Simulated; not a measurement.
Runs of the program on TiS2. The structure is trigonal, space group P-3m1 (No. 164). Conventional cell: a = 3.412 Å, b = 3.412 Å, c = 5.695 Å, α = 90.00°, β = 90.00°, γ = 120.00°. Ti (site symmetry -3m) has 6 S at 2.43 Å as nearest neighbours. Around S (site symmetry 3m) lie 3 Ti at 2.43 Å.

| level | cutoff (eV) | gap on the mesh (eV) | pressure (GPa) | largest force (eV/Å) |
| --- | --- | --- | --- | --- |
| B3LYP | 420 | 1.06 | (a) | 0.38 |
| HF | 420 | 6.93 | 6.7 | (c) |
| HSE06 | 420 | (b) | -1.0 | 0.53 |
| r2SCAN50 | 500 | 3.04 | -2.5 | 0.82 |

Alike in all rows: task band structure; potentials or basis built-in PAW; no spin polarisation; cell as given; k mesh 5 × 5 × 3; smearing fermi-dirac 0.05 eV; the mesh is coarse, so values aren't converged.

Problem. Estimate the missing entries.

Solution. (a) 3.0; (b) 0.65; (c) 0.73.

Caveats: all runs use coarse meshes; the k mesh misses the band edges, so the gap on the mesh is wider than the one along the path; the PAW data sets come from PBE, with cores solved anew for the run's functional, which leaves a small shift of forces and pressure; the thresholds are loose for stress.

Run times: 4 timed runs behind this (inputs of 3 atoms) took 1.8 to 2.5 min of wall time each, on 2 threads of Intel Xeon Platinum 8375C (Ice Lake) or Intel Xeon Platinum 8488C (Sapphire Rapids). Of these: HF band structure, 1.8 min; B3LYP band structure, 2.5 min. This isn't a like-for-like benchmark. The hosts were shared with other jobs. The program was a development build.
